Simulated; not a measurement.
HgO, 4 atoms in the cell. The typed cell holds 4 atoms: a = 3.526 Å, b = 3.672 Å, c = 5.951 Å, α = 80.26°, β = 72.77°, γ = 61.31°.  The cell isn't the ideal one: a zone-boundary wave of random shape, sigma 0.15 Å.

| Item | Value |
| --- | --- |
| Program | unnamed code |
| Task | single point |
| Functional | HSE06 |
| Potentials or basis | built-in PAW |
| Cutoff | 420 eV (not typed: the program's choice for these potentials) |
| k mesh | 5 × 5 × 3 |
| Occupations | fermi-dirac, width 0.05 eV |
| Spin | no spin polarisation |
| Share of exact exchange | 0.25 |

Potentials or basis: built-in PAW.

Command:

```bash
$ dft run input.yaml --threads 2 --pin off --max-ram 5632MiB --backend cpu --events-out ev --progress --plain --runs-dir out
```

Hardware: 2 threads of Arm Neoverse V1 (shared host).

**Question.** Estimate the wall time of this run.

**Answer.** Run time: 83 s on 2 threads of Arm Neoverse V1 (shared host), peak memory 1.6 GiB. Counts: scf iterations 26, plane waves 1251, k points 38, bands 32.
